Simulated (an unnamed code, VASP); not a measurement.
## One calculation of Fe, two programs

The input INCAR:

```
PREC = Accurate
ENCUT = 520
EDIFF = 1E-6
ISMEAR = 0
SIGMA = 0.05
LREAL = False
LASPH = True
NELM = 100
ALGO = Normal
ISIF = 2
LWAVE = False
LCHARG = False
GGA = PE
NBANDS = 10
```

Contents of KPOINTS:

```
regular mesh
0
Gamma
  22 22 22
```

POSCAR

```
Fe
1.0
   -1.3932011820      1.3932011820      1.3932011820
    1.3932011820     -1.3932011820      1.3932011820
    1.3932011820      1.3932011820     -1.3932011820
Fe
1
Direct
    0.0000000000      0.0000000000      0.0000000000
```

Input for the unnamed code:

```yaml
crystal:
  lattice:
    - [-1.393201182, 1.393201182, 1.393201182]
    - [1.393201182, -1.393201182, 1.393201182]
    - [1.393201182, 1.393201182, -1.393201182]
  atoms:
    - { symbol: Fe, position: [0.0, 0.0, 0.0] }
basis:
  ecutwfc: 420
  ecutrho_ratio: 4
kpoints:
  mp_grid: { grid: [22, 22, 22] }
hamiltonian:
  xc: pbe
scf:
  occupations: { method: gaussian, width: 0.05 }
output:
  forces: true
  stress: true
  eigenvalues: true
```

Alike in both runs: task single point; functional PBE; k mesh 22 × 22 × 22; occupations gaussian, width 0.05 eV; no spin polarisation.

|  | VASP | unnamed code |
| --- | --- | --- |
| version | VASP 6.6.1 | unnamed code |
| potentials or method | VASP PAW PBE potentials, release 64 (Fe) | scalar-relativistic, plane waves, PAW |
| plane-wave cutoff (eV) | 520 | 420 |
| valence electrons in the cell | 8 | 16 |

```tsv
	VASP	unnamed code	unnamed code less VASP
gap on the k mesh at the Fermi level (eV)	none	none	-
pressure (GPa)	-8.2	-7.8	+0.46
```

A gap of «none» marks a metal or a gap that the smearing closes. The functional is the same, so the differences come from potentials, cutoffs and numerics. The two sets of potentials don't hold the same shells in valence.

Caveats: the run has no spin polarisation. Spin polarisation is off, so any magnetic state and its effect on volume and gap are missing.

Time and hardware:

- unnamed code: 2.7 s of wall time on 1 thread of an Intel Xeon at 2.7 GHz, started by `dft run input.yaml --threads 1 --pin off --max-ram 2560MiB --backend cpu --events-out ev --progress --plain --runs-dir out`.

Each run was timed once on a host shared with other jobs, which can slow it. A run may also have computed things that aren't shown. The unnamed code was a development build. These times show the scale of the cost.
